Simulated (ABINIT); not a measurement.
The system is Li2S.

```
S Li
1.0
     0.00000    2.84450    2.84450
     2.84450    0.00000    2.84450
     2.84450    2.84450    0.00000
S Li
1 2
Direct
  0.00000 0.00000 0.00000
  0.75000 0.75000 0.75000
  0.25000 0.25000 0.25000
```

Base run:

- Program: ABINIT 10.8.3 (patched build)
- Functional: RPBE
- Potentials or basis: JTH PAW PBE v2.0
- Cutoff: 544 eV
- k mesh: 8 × 8 × 8
- Occupations: fermi-dirac, width 0.05 eV
- Spin: no spin polarisation

Its results: band gap on the k mesh 3.54 eV, indirect (least direct gap 4.45 eV); pressure 1.7 GPa.

Problem. After a change of settings the same cell gave: band gap on the k mesh 4.03 eV, indirect (least direct gap 4.95 eV); pressure 2.2 GPa. Which change was it?
A. functional from RPBE to WC
B. functional from RPBE to HCTH407
C. functional from RPBE to rPW86PBE
D. functional from RPBE to revPBE

Solution. B.

Caveats: the PAW data sets were made with another functional, which shifts forces and pressure a little.

Not every run made on this cell is shown here.

Time and hardware: 14 timed runs behind this (inputs of 3 atoms) took 6.5 s to 2.6 min of wall time each (median 45 s), on 1 to 4 threads or MPI ranks of various Arm Neoverse and Intel Xeon processors. The hosts were shared with other jobs.
